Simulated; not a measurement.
NbN: pressure and energy less free atoms against volume scale

Results calculated with an electronic-structure code, not measured. Periodic Kohn-Sham DFT of a crystal at fixed atoms, scaled to volume_scale times the given cell; pressure positive in compression, energy less spherical unpolarised free atoms, largest_vzz the field gradient of largest size among the nuclei.

The cell before it is scaled or strained (space group P6_3/mmc, No. 194):
```
CELL_PARAMETERS angstrom
2.96700 0.00000 0.00000
-1.48350 2.56950 0.00000
0.00000 0.00000 5.53800
ATOMIC_POSITIONS crystal
Nb 0.33333 0.66667 0.25000
Nb 0.66667 0.33333 0.75000
N 0.00000 0.00000 0.00000
N 0.00000 0.00000 0.50000
```

Settings of every row: method all-electron LAPW; functional LDA; relativity scalar; k mesh 13x13x6; filling fermi-dirac; smearing width 0.03 eV; basis error target 0.5 meV/atom; nucleus gaussian.

Atom start moment: 0 on all atoms.

| row | volume scale | V (Å³/atom) | pressure (GPa) | energy less free atoms (eV/atom) |
| --- | --- | --- | --- | --- |
| 1 | 0.94 | 9.922 | 13.065 | -11.5657 |
| 2 | 0.96 | 10.133 | 4.733 | -11.5774 |
| 3 | 0.98 | 10.344 | -2.744 | -11.5786 |
| 4 | 0.99 | 10.449 | -6.186 | -11.5756 |
| 5 | 1.01 | 10.661 | ? | ? |
| 6 | 1.02 | 10.766 | -15.45 | -11.554 |
| 7 | 1.04 | 10.977 | -20.829 | -11.53 |
| 8 | 1.06 | 11.188 | -25.645 | -11.4993 |

Question: what pressure and energy less free atoms should row 5 give?

Worked fit of pressure. Take u = (V_r/V)^(2/3) − 1 with V_r = 10.449 Å³ an atom, which is twice the finite (Eulerian) strain; such expansions in the strain, on which the Birch-Murnaghan equation of state is built, carry the rest volume and the bulk modulus. The shown rows have u = 0.0351, 0.02068, 0.00676, 0, -0.01973, -0.03233, -0.04453. Least squares give pressure = −6.1748 + 497.611 × u + 1404.3 × u² + 1070 × u³ GPa; a parabola predicts inner rows, each left out in turn, worse (root mean square 0.021 against 0.011 GPa). The rows lie off it by -0.003, 0.007, 0.002, -0.011, 0.004, 0.002, -0.002 (root mean square 0.0054 GPa). The pressure vanishes at u = 0.0120, or V = 10.26 Å³ an atom, and there the bulk modulus at fixed shape and fractions is B = −V dP/dV = (2/3)(1 + u) dP/du = 359 GPa. Letting shape and atoms relax would as a rule lower it, by much in layered, chain or molecular crystals. The withheld row has u = -0.0133, so the fit gives −6.1748 + 497.611 × (-0.0133) + 1404.3 × (-0.0133)² + 1070 × (-0.0133)³ = -12.547 GPa.

The calculation gave -12.53 GPa. The fit lies 0.017 GPa (0.044 % of the column's range) below it; its largest miss of a shown row is 0.011 GPa.

Worked fit of energy less free atoms. Take u = (V_r/V)^(2/3) − 1 with V_r = 10.449 Å³ an atom, which is twice the finite (Eulerian) strain; such expansions in the strain, on which the Birch-Murnaghan equation of state is built, carry the rest volume and the bulk modulus. The shown rows have u = 0.0351, 0.02068, 0.00676, 0, -0.01973, -0.03233, -0.04453. Least squares give energy less free atoms = −11.57565 − 0.6046 × u + 25.13 × u² + 4.6 × u³ eV/atom; a parabola predicts inner rows, each left out in turn, worse (root mean square 9e-05 against 5e-05 eV/atom). All shown rows lie on it to the printed digit. Its lowest point lies at u = 0.0120, or V = 10.26 Å³ an atom, and the curvature there gives the bulk modulus at fixed shape and fractions, B = (4/9)(1 + u)² E″(u)/V = 359 GPa. Letting shape and atoms relax would as a rule lower it, by much in layered, chain or molecular crystals. The withheld row has u = -0.0133, so the fit gives −11.57565 − 0.6046 × (-0.0133) + 25.13 × (-0.0133)² + 4.6 × (-0.0133)³ = -11.5632 eV/atom.

The calculation gave -11.5632 eV/atom. The fit meets it to the printed digit.

Time and hardware: 8 timed runs behind this (inputs of 4 atoms) took 69 s to 1.8 min of wall time each (median 86 s), on one thread of Arm Neoverse V1 or Intel Xeon Platinum 8259CL (Skylake/Cascade Lake). Launch command: `dft run input.yaml --threads 1 --pin off --max-ram 4096MiB --backend cpu --events-out ev --progress --plain --runs-dir out`. The hosts were shared with other jobs. The program was a development build.
